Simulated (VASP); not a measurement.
CaH2O2 (Portlandite):

```
CELL_PARAMETERS angstrom
3.58900 0.00000 0.00000
-1.79450 3.10817 0.00000
0.00000 0.00000 4.91100
ATOMIC_POSITIONS crystal
Ca 0.00000 0.00000 0.00000
O 0.66667 0.33333 0.23410
O 0.33333 0.66667 0.76590
H 0.66667 0.33333 0.42850
H 0.33333 0.66667 0.57150
```

| Item | Value |
| --- | --- |
| Program | VASP 6.6.1 |
| Task | relaxation of cell and atoms |
| Functional | PBEsol |
| Potentials or basis | VASP PAW PBE potentials, release 64 (Ca_sv, O_s, H_s) |
| Cutoff | 480 eV |
| k mesh | 9 × 9 × 6 |
| Occupations | fermi-dirac, width 0.05 eV |
| Spin | no spin polarisation |

At the start: pressure 3.1 GPa; volume 10.96 Å³/atom.

**Question.** Where does the relaxation end?

**Answer.** Over 17 steps the energy falls by 22.8 meV/atom and the volume is 10.38 Å³/atom (-5.3 %); space group P-3m1 (No. 164, to 0.05 Å).

The path:
| step | energy change (eV) | largest force (eV/Å) | pressure (GPa) | volume (Å³) |
| --- | --- | --- | --- | --- |
| 1 | 0.0000 | 2.5342 | 3.06 | 54.78 |
| 2 | -0.0488 | 1.6116 | -3.40 | 54.88 |
| 3 | -0.0992 | 0.3160 | -1.35 | 54.81 |
| 4 | -0.1008 | 0.1003 | -0.87 | 54.77 |
| 5 | -0.1011 | 0.0973 | -0.87 | 54.73 |
| 6 | -0.1091 | 0.0476 | -0.48 | 52.87 |
| 7 | -0.1094 | 0.0292 | -0.47 | 52.90 |
| 8 | -0.1105 | 0.0483 | -0.25 | 52.84 |
| 9 | -0.1108 | 0.0734 | 0.11 | 52.57 |
| 10 | -0.1107 | 0.0546 | 0.46 | 52.24 |
| 11 | -0.1106 | 0.0419 | 0.60 | 52.07 |
| 12 | -0.1107 | 0.0666 | 0.70 | 51.87 |
| 13 | -0.1111 | 0.0869 | 0.73 | 51.66 |
| 14 | -0.1121 | 0.0928 | 0.56 | 51.56 |
| 15 | -0.1131 | 0.0658 | 0.22 | 51.68 |
| 16 | -0.1137 | 0.0183 | 0.02 | 51.85 |
| 17 | -0.1138 | 0.0018 | -0.01 | 51.89 |

Final structure:
```yaml
crystal:
  lattice:
    - [3.55646, 0.00000, 0.00000]
    - [-1.77823, 3.07999, 0.00000]
    - [0.00000, 0.00000, 4.73721]
  atoms:
    - { symbol: Ca, position: [0.00000, 0.00000, 0.00000] }
    - { symbol: O, position: [0.66667, 0.33333, 0.24214] }
    - { symbol: O, position: [0.33333, 0.66667, 0.75786] }
    - { symbol: H, position: [0.66667, 0.33333, 0.45285] }
    - { symbol: H, position: [0.33333, 0.66667, 0.54715] }
```

Caveat: the PAW data sets were made with another functional, which shifts forces and pressure a little.

Timing: the PBEsol cell relaxation behind this (5 atoms in its input) took 6.6 min on one MPI rank of Intel Xeon 6975P-C (Granite Rapids). The host was shared with other jobs, which can slow a run.
